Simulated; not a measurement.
# SnSe: single point with PBE

SnSe, a slab with vacuum:

```
Sn Se
1.0
     4.28533    0.00000    0.00000
     0.00000    4.28533    0.00000
     0.00000    0.00000   10.99069
Sn Se
2 2
Direct
  0.99366 0.51993 0.63154
  0.49755 0.00585 0.37607
  0.99860 0.49211 0.38146
  0.51271 0.99708 0.61488
```

The cell isn't the ideal one: atoms moved at random, drawn with an rms of 0.05 Å.

```
Program             : unnamed code
Task                : single point
Functional          : PBE
Potentials or basis : all-electron LAPW, scalar-relativistic
Cutoff              : 274 eV (chosen from the basis error)
Basis error allowed : 0.001 eV/atom
k mesh              : 6 × 6 × 3
Occupations         : fermi-dirac, width 0.05 eV
Spin                : no spin polarisation
```

```yaml
Largest_force: 0.680 eV/Å
Band_gap_on_the_k_mesh: 1.51 eV, direct
Loewdin_charges: Sn +0.36, +0.35; Se -0.30, -0.28 e
```

Forces in eV/Å, atoms in the order of the input:
```
Sn   0.027 -0.020 -0.261
Sn  -0.031  0.028 -0.580
Se   0.094  0.009  0.167
Se  -0.089 -0.016  0.674
```

Stress tensor (GPa, compression positive):
```
 0.55 -0.06 -0.12
-0.06  0.59 -0.08
-0.12 -0.08  0.83
```

Levels at points of the mesh, in eV from the valence-band top:
| k point | band 44 | band 45 | band 46 | band 47 | band 48 | band 49 |
| --- | --- | --- | --- | --- | --- | --- |
| (0.00, 0.00, 0.00) | -1.67 | -1.65 | -0.26 | 1.66 | 3.63 | 3.72 |
| (0.00, -0.50, 0.00) | -1.38 | -0.36 | 0.00 | 1.51 | 1.62 | 2.13 |
| (-0.50, 0.00, 0.00) | -1.35 | -0.37 | 0.00 | 1.53 | 1.65 | 2.08 |
| (-0.50, -0.50, 0.00) | -3.15 | -1.66 | -1.60 | 3.43 | 3.91 | 4.60 |

It took 2.5 min on 2 threads of Arm Neoverse V2 (shared host), peak memory 0.92 GiB.

Caveat: spin-orbit coupling is left out, which moves the levels of the heavy elements.
